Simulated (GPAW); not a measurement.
# Ti2Mo3 in GPAW: reference runs

Aim: a first look at Ti2Mo3 with PBE, on the cell as given.

Program: GPAW 26.7.0. These are calculated values, not measurements. Logs are shortened: lines on timing, memory, paths and dates and some standing lists are left out, and cuts for length are marked. The log counts tension as positive stress, the text compression.

## (1) The cell of the first run

The cell holds a slab with vacuum, 5 atoms: a = 2.848 Å, b = 2.848 Å, c = 23.501 Å, α = 90.00°, β = 90.00°, γ = 111.95°.

## (2) Single point, PBE (the (0 0 1) slab of TiMo, cut from the database cell, not relaxed)

Contents of run.py:

```python
import numpy as np
from ase import Atoms
from ase.dft.bandgap import bandgap
from ase.io import write
from ase.units import Bohr
from gpaw import GPAW, PW
from gpaw.elf import elf_from_dft_calculation

atoms = Atoms(['Mo', 'Ti', 'Mo', 'Ti', 'Mo'],
              cell=[[2.8479936316, 0, 0.0],
                    [-1.0646527624, 2.6415113517, 0.0],
                    [0.0, 0.0, 23.5014430068]],
              scaled_positions=[[0.0, 0.0, 0.3191293402],
                                [0.5, 0.5, 0.4095646701],
                                [0.0, 0.0, 0.5],
                                [0.5, 0.5, 0.5904353299],
                                [0.0, 0.0, 0.6808706598]],
              pbc=True)
atoms.pbc = (True, True, False)

calc = GPAW(mode=PW(450),
            xc='PBE',
            kpts={'size': (10, 10, 1), 'gamma': True},
            occupations={'name': 'fermi-dirac', 'width': 0.05},
            nbands=58,
            convergence={'density': 1e-05, 'energy': 1e-05},
            maxiter=150,
            poissonsolver={'dipolelayer': 'xy'},
            txt='gpaw.txt')
atoms.calc = calc
energy = atoms.get_potential_energy()
forces = atoms.get_forces()
calc.write('gs.gpw')
write('result.traj', atoms)
print(f'Energy: {energy:.6f} eV')
print('Forces (eV/A):')
print(forces.round(4))
print('Fermi level:', round(calc.get_fermi_level(), 4), 'eV')
print(f'Gap: {bandgap(calc)[0]:.4f} eV, direct: {bandgap(calc, direct=True)[0]:.4f} eV')

v = calc.get_electrostatic_potential().mean(axis=(0, 1))
z = np.arange(len(v)) * atoms.cell[2, 2] / len(v)
ef = calc.get_fermi_level()
np.savetxt('planar.dat', np.c_[z, v], fmt='%.4f')
below, above = np.interp([1.5, atoms.cell[2, 2] - 1.5], z, v) - ef
print(f'Work functions: bottom {below:.4f} eV, top {above:.4f} eV')
print('Dipole moment:', *calc.get_dipole_moment().round(5), 'e A')

# fields on the real-space grid
write('density.cube', atoms, data=calc.get_pseudo_density() * Bohr**3)
write('potential.cube', atoms, data=calc.get_electrostatic_potential())
write('elf.cube', atoms, data=elf_from_dft_calculation(calc).data)
```

Potentials or basis: GPAW PAW data sets (gpaw-data 1.2.1), pw.

On the command line:

```console
OMP_NUM_THREADS=1 python run.py
```

gpaw.txt:

```text
__  _  _
 | _ |_)|_||  |
 |__||  | ||/\| - 26.7.0

Input parameters:
  mode=PW(ecut=450.00000000000006),
  convergence={'density': 1e-05, 'energy': 1e-05},
  kpts=MonkhorstPack(size=(10, 10, 1), gamma=True),
  maxiter=150,
  nbands=58,
  occupations=Occupations(name='fermi-dirac', width=0.05),
  poissonsolver=PoissonSolver(dipolelayer='xy'),
  xc=XC(name='PBE')

Diagonalizing LCAO Hamiltonian
Converting LCAO to pw mode

       Mo

          Ti

       Mo

          Ti

       Mo

Atoms  # Å, Bohr magnetons
|   | symbol |        x |        y |         z |    initial magnetic moments |
|---|--------|----------|----------|-----------|-----------------------------|
| 0 |     Mo | 0.000000 | 0.000000 |  7.500000 | ( 0.0000,  0.0000,  0.0000) |
| 1 |     Ti | 0.891670 | 1.320756 |  9.625361 | ( 0.0000,  0.0000,  0.0000) |
| 2 |     Mo | 0.000000 | 0.000000 | 11.750722 | ( 0.0000,  0.0000,  0.0000) |
| 3 |     Ti | 0.891670 | 1.320756 | 13.876082 | ( 0.0000,  0.0000,  0.0000) |
| 4 |     Mo | 0.000000 | 0.000000 | 16.001443 | ( 0.0000,  0.0000,  0.0000) |

Unit cell  # Å
| periodic |         x |        y |         z |   lengths |     angles |
|----------|-----------|----------|-----------|-----------|------------|
|      yes |  2.847994 | 0.000000 |  0.000000 |  2.847994 |  90.000000 |
|      yes | -1.064653 | 2.641511 |  0.000000 |  2.847994 |  90.000000 |
|       no |  0.000000 | 0.000000 | 23.501443 | 23.501443 | 111.951743 |

Number of symmetries: 8
Symmetry operations  # r_c * U_cc + t_c -> r_c
|   | kind |            matrix            |
|---|------|------------------------------|
| 0 |  E   |  1, 0, 0,  0, 1, 0,  0, 0, 1 |
| 1 |  σ   |  1, 0, 0,  0, 1, 0,  0, 0,-1 |
| 2 |  σ   |  0, 1, 0,  1, 0, 0,  0, 0, 1 |
| 3 |  C2  |  0, 1, 0,  1, 0, 0,  0, 0,-1 |
| 4 |  σ   |  0,-1, 0, -1, 0, 0,  0, 0, 1 |
| 5 |  C2  |  0,-1, 0, -1, 0, 0,  0, 0,-1 |
| 6 |  C2  | -1, 0, 0,  0,-1, 0,  0, 0, 1 |
| 7 |  i   | -1, 0, 0,  0,-1, 0,  0, 0,-1 |

BZ-sampling:
  Number of BZ points: 100
  Number of IBZ points: 31

  Monkhorst-Pack size: [10, 10, 1]
  Monkhorst-Pack shift: [0.05, 0.05, 0.0]

K-points  # in reciprocal-cell coordinates
|     |                                coordinates |     weight |
|-----|--------------------------------------------|------------|
|   0 | (  0.00000000,   0.00000000,   0.00000000) | 0.01000000 |
|   1 | (  0.10000000,  -0.10000000,   0.00000000) | 0.02000000 |
|   2 | (  0.10000000,   0.00000000,   0.00000000) | 0.04000000 |
|   3 | (  0.10000000,   0.10000000,   0.00000000) | 0.02000000 |
|   4 | (  0.20000000,  -0.20000000,   0.00000000) | 0.02000000 |
|   5 | (  0.20000000,  -0.10000000,   0.00000000) | 0.04000000 |
|   6 | (  0.20000000,   0.00000000,   0.00000000) | 0.04000000 |
|   7 | (  0.20000000,   0.10000000,   0.00000000) | 0.04000000 |
|   8 | (  0.20000000,   0.20000000,   0.00000000) | 0.02000000 |
|   9 | (  0.30000000,  -0.30000000,   0.00000000) | 0.02000000 |
| ... |                                            |            |
|  30 | (  0.50000000,   0.50000000,   0.00000000) | 0.01000000 |

Plane wave coefficients: 3886
Cutoff: 450.00000000000006 eV

Spin-components: 1 (collinear spins)
Bands:           58
Projectors:      30
Spin-degeneracy: 2
Datatype:        complex128

Density:
  Valence electrons: 66.0
  Components: 1
  Grid points: [ 14  14 120]
  Charge: 0.0  # |e|

Potential:
  Grid points: [ 14  14 120]

species:
  Mo:
    name:    Molybdenum
    Z:       42.0
    valence: 14
    core:    28
    charge:  0.0  # [|e|]
    compensation charges:
      type: gauss
      rc: 0.38  # [Å]
      lmax: 2
    cutoffs:
      filter: 2.16  # [Å]
      core: 1.42  # [Å]
    projectors
    | kind |    occ | energy [eV] | rcut [Å] |
    |------|--------|-------------|----------|
    |   4s |  2.000 |     -64.307 |    1.238 |
    |   5s |  1.000 |      -4.084 |    1.238 |
    |   4p |  6.000 |     -38.491 |    1.296 |
    |   5p |  0.000 |      -1.044 |    1.296 |
    |   4d |  5.000 |      -3.754 |    1.296 |
    |    d |        |      23.458 |    1.296 |

    Using partial waves for Mo as LCAO basis

  Ti:
    name:    Titanium
    Z:       22.0
    valence: 12
    core:    10
    charge:  0.0  # [|e|]
    compensation charges:
      type: gauss
      rc: 0.38  # [Å]
      lmax: 2
    cutoffs:
      filter: 2.23  # [Å]
      core: 1.02  # [Å]
    projectors
    | kind |    occ | energy [eV] | rcut [Å] |
    |------|--------|-------------|----------|
    |   3s |  2.000 |     -62.623 |    1.270 |
    |   4s |  2.000 |      -4.466 |    1.270 |
    |   3p |  6.000 |     -38.862 |    1.058 |
    |   4p |  0.000 |      -1.466 |    1.058 |
    |   3d |  2.000 |      -4.258 |    1.058 |
    |    d |        |      22.953 |    1.058 |

    Using partial waves for Ti as LCAO basis

Reference energy: -376850.246458  # eV

eigensolver:
  PPCG
  Converge bands: occupied
  niter=2

density mixing:
  MSR1-Mixer
  Pratt-step length: 0.05
  Maximum mixing coefficient: 0.75
  Old densities: 10
  SVD Regularization: 0.005
  Good broyden scale: 1.0
  Trust region scale: 1.0
  Backstep threshold: 4.0
  History deletion threshold: 6.0
  Fourier metric: weight=20.0, sigma=0.015

occupation numbers:
  Fermi-Dirac:
    width: 0.0500  # eV

<gpaw.new.pw.poisson.DipoleLayerPWPoissonSolver object>
xc functional:
  name: PBE with 2 nearest neighbor stencil
[... 8 lines left out ...]
|iter     | |      energy | eigst |  dens |
|---------|-|-------------|-------|-------|
|iter:   1| |  -53.823338 | +0.42 |       |
|iter:   2| |  -51.965211 | -0.84 | -0.79 |
|iter:   3| |  -47.288563 | -1.40 | -0.91 |
|iter:   4| |  -45.870098 | -1.68 | -1.09 |
|iter:   5| |  -45.014905 | -1.63 | -1.23 |
|iter:   6| |  -44.668730 | -1.59 | -1.44 |
|iter:   7| |  -44.667534 | -2.88 | -1.84 |
|iter:   8| |  -44.675486 | -2.89 | -2.01 |
|iter:   9| |  -44.675288 | -3.82 | -2.62 |
|iter:  10| |  -44.675206c| -4.45 | -2.95 |
|iter:  11| |  -44.675223c| -5.09 | -3.18 |
|iter:  12| |  -44.675187c| -5.92 | -3.64 |
|iter:  13| |  -44.675191c| -6.69 | -4.28 |
|iter:  14| |  -44.675191c| -7.21 | -4.66 |
|iter:  15| |  -44.675192c| -7.60c| -5.05c|

Converged in 15 steps
Energy contributions relative to reference atoms: (reference = -376850.246458)

Energy contributions:
  Kinetic:         -40.139924
  Coulomb:          23.335112
  Zero:             -0.848123
  External:          0.000000
  Xc:              -26.987199
  Entropy:          -0.070116
  Spinorbit:         0.000000
  ----------------------------
  Free energy:     -44.710250
  Extrapolated:    -44.675192

dipole moment: (-19.955828, -29.558873, 0.000009)  # |e|*Ang

Fermi level: 2.564
Eigenvalues  # (at kpt = [0.000, 0.000, 0.000])
| band index |      eig [eV] | occ [0-2] |
|------------|---------------|-----------|
|          0 |       -58.051 |     2.000 |
|        ... |               |           |
|         23 |        -0.995 |     2.000 |
|         24 |        -0.880 |     2.000 |
|         25 |         0.999 |     2.000 |
|         26 |         1.169 |     2.000 |
|         27 |         1.335 |     2.000 |
|         28 |         1.933 |     2.000 |
[... 8 lines left out ...]
|         37 |         3.783 |     0.000 |
|         38 |         4.184 |     0.000 |
|        ... |               |           |
|         57 |        15.251 |     0.000 |

No gap
No difference between direct/indirect transitions
vacuum-level: 7.314  # V
Workfunctions: 4.750, 4.750 eV (top, bottom)

Forces  # eV/Ang
|       x |        y |        z |
|---------|----------|----------|
| 0.00000 |  0.00000 |  0.15212 |  # Mo   0
| 0.00000 | -0.00000 | -0.24346 |  # Ti   1
| 0.00000 |  0.00000 |  0.00000 |  # Mo   2
| 0.00000 | -0.00000 |  0.24346 |  # Ti   3
| 0.00000 |  0.00000 | -0.15212 |  # Mo   4

# Writing to gs.gpw (mode='')
```

Run time: 78 s. Hardware: 1 thread of Intel Xeon 6975P-C (Granite Rapids), shared host; peak memory 0.31 GiB.

Results:

| Item | Value |
| --- | --- |
| Free energy | -44.7102 eV |
| Largest force | 0.243 eV/Å |
| Band gap on the k mesh | none (metal or under the smearing width) |
| Dipole across the slab | 0.00 e·Å |
| Work function of the upper face | 4.75 eV |
| Work function of the lower face | 4.75 eV |

Forces in eV/Å, atoms in the order of the input:
```
Mo   0.000  0.000  0.152
Ti   0.000  0.000 -0.243
Mo   0.000  0.000  0.000
Ti   0.000  0.000  0.243
Mo   0.000  0.000 -0.152
```
